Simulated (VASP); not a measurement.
Crystal: LaS.

```
La S
1.0
     0.00000    2.94160    2.94160
     2.94160    0.00000    2.94160
     2.94160    2.94160    0.00000
La S
1 1
Direct
  0.00000 0.00000 0.00000
  0.50000 0.50000 0.50000
```

The cell is a database's computed one.

| Property | Result |
| --- | --- |
| Program | VASP 6.6.1 |
| Task | relaxation of cell and atoms |
| Functional | PBEsol |
| Potentials or basis | VASP PAW PBE potentials, release 64 (La, S) |
| Cutoff | 600 eV |
| k mesh | 4 × 4 × 4 |
| Occupations | gaussian, width 0.1 eV |
| Spin | no spin polarisation |

At the start: pressure -3.3 GPa; volume 25.45 Å³/atom.

Where does the relaxation end?

Over 3 steps the energy falls by 10.6 meV/atom and the volume is 24.46 Å³/atom (-3.9 %); space group Fm-3m (No. 225, to 0.05 Å).

Step by step:
```tsv
step	energy change (eV)	largest force (eV/Å)	pressure (GPa)	volume (Å³)
1	0.0000	0.0000	-3.27	50.91
2	-0.0024	0.0000	3.55	47.17
3	-0.0211	0.0000	-0.01	48.93
```

Final structure:
```cif
data_structure
_symmetry_space_group_name_H-M 'P 1'
_symmetry_Int_Tables_number 1
_cell_length_a 4.1054
_cell_length_b 4.1054
_cell_length_c 4.1054
_cell_angle_alpha 60.000
_cell_angle_beta 60.000
_cell_angle_gamma 60.000
_cell_volume 48.93
loop_
_atom_site_label
_atom_site_type_symbol
_atom_site_fract_x
_atom_site_fract_y
_atom_site_fract_z
_atom_site_occupancy
La1 La 0.00000 0.00000 0.00000 1
S1 S 0.50000 0.50000 0.50000 1
```

Caveat: the k mesh is coarse (spacing up to 0.46 Å⁻¹), so the values aren't converged; the PAW data sets were made with another functional, which shifts forces and pressure a little.

Time and hardware: the PBEsol cell relaxation behind this (2 atoms in its input) took 54 s on one MPI rank of Intel Xeon 6975P-C (Granite Rapids). Launch command: `mpirun -np 1 vasp_std > vasp.out`. The host was shared with other jobs.
